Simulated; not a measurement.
## NbPd2 under changes of volume

One of the cells (15.734 Å³/atom); the others are scaled copies at fixed shape and fractional positions:

```xyz
3
Lattice="-1.4176 1.9723 4.2205 1.4176 -1.9723 4.2205 1.4176 1.9723 -4.2205" Properties=species:S:1:pos:R:3 pbc="T T T"
Pd    0.0000    0.0000    2.8144
Pd    0.0000    0.0000    5.6265
Nb    0.0000    0.0000    0.0000
```

The cell comes from a database or a generator and needn't be the stable form of this composition.

| Property | Result |
| --- | --- |
| Program | unnamed code |
| Functional | LDA |
| Potentials or basis | all-electron LAPW, scalar-relativistic |
| Cutoff | 236 eV (chosen from the basis error) |
| Basis error allowed | 0.002 eV/atom |
| k mesh | 11 × 11 × 11 |
| Occupations | fermi-dirac, width 0.05 eV |
| Spin | no spin polarisation |

```tsv
volume (Å³/atom)	energy over the lowest point (meV/atom)	pressure (GPa)	largest force (eV/Å)
14.790	0.00	2.0	0.020
15.104	1.06	-3.0	0.039
15.419	11.33	-7.4	0.057
15.734	?	?	?
16.048	55.35	-14.7	0.090
16.363	87.29	-17.7	0.106
16.678	124.83	-20.4	0.121
```

Q: What does the run at 15.734 Å³/atom give?

A: Energy over the lowest point 29.75 meV/atom; pressure -11.3 GPa; largest force 0.074 eV/Å.

Worked out: A Birch-Murnaghan fit of order 3 (a polynomial in V^(-2/3)) to the other rows has its minimum at 14.91 Å³/atom with B0 = V·E''(V) = 240 GPa and B' = 5.0 at fixed shape and positions, which overstates the stiffness. It gives 29.79 meV/atom at 15.734 Å³/atom, against the run's 29.75, and -dE/dV = -11.3 GPa, against -11.3.

Energies are extrapolated to zero smearing.

The runs don't all hold the same shells in valence.

Run times: 7 timed runs behind this (LDA single point; inputs of 3 atoms) took 56 to 78 s of wall time each (median 57 s), on 2 threads of Arm Neoverse V2. Launch command: `dft run input.yaml --threads 2 --pin off --max-ram 8192MiB --backend cpu --events-out ev --progress --plain --runs-dir out`. The hosts were shared, so the times are rough. The program was a development build.
